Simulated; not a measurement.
Write the native input for the program that does the following.

* Task: single point
* Functional: PBEsol
* Potentials or basis: built-in PAW
* Cutoff: 420 eV (not typed: the program's choice for these potentials)
* k mesh: 8 × 8 × 8
* Occupations: fermi-dirac, width 0.05 eV
* Spin: no spin polarisation

Zn2SeS:

```
CELL_PARAMETERS angstrom
1.95375 1.12800 6.38365
-1.95375 1.12800 6.38365
0.00000 -2.25600 6.38365
ATOMIC_POSITIONS crystal
Se 0.62453 0.62453 0.62453
Zn 0.49638 0.49638 0.49638
Zn 0.00374 0.00374 0.00374
S 0.12535 0.12535 0.12535
```

The cell comes from a database or a generator and needn't be the stable form of this composition.

These files were run (other wordings do the same):

input.yaml

```yaml
crystal:
  lattice:
    - [1.9537496344, 1.1279978773, 6.383653157]
    - [-1.9537496344, 1.1279978773, 6.383653157]
    - [0.0, -2.2559957547, 6.383653157]
  atoms:
    - { symbol: Se, position: [0.62452694, 0.62452694, 0.62452694] }
    - { symbol: Zn, position: [0.49637739, 0.49637739, 0.49637739] }
    - { symbol: Zn, position: [0.00374386, 0.00374386, 0.00374386] }
    - { symbol: S, position: [0.12535081, 0.12535081, 0.12535081] }
hamiltonian:
  xc: pbesol
  pseudopotentials: { kind: paw }
kpoints:
  mp_grid: { grid: [8, 8, 8] }
scf:
  occupations: { method: fermi_dirac, width: 0.05 }
output:
  forces: true
  stress: true
  eigenvalues: true
  write_density: true
  write_potential: true
  elf: true
  volumetric_format: npy
```

Potentials or basis: built-in PAW.

Command:

```bash
$ dft run input.yaml --threads 2 --pin off --max-ram 5632MiB --backend cpu --events-out ev --progress --plain --runs-dir out
```

Results of the run:

The pressure is -1.2 GPa. The largest force is 0.018 eV/Å. The band gap on the k mesh is 1.37 eV, direct.

Caveat: the PAW data sets come from PBE, with cores solved anew for the run's functional, which leaves a small shift of forces and pressure.

Wall time 12 s on 2 threads of Arm Neoverse V1, on a shared host, peak memory 0.42 GiB.
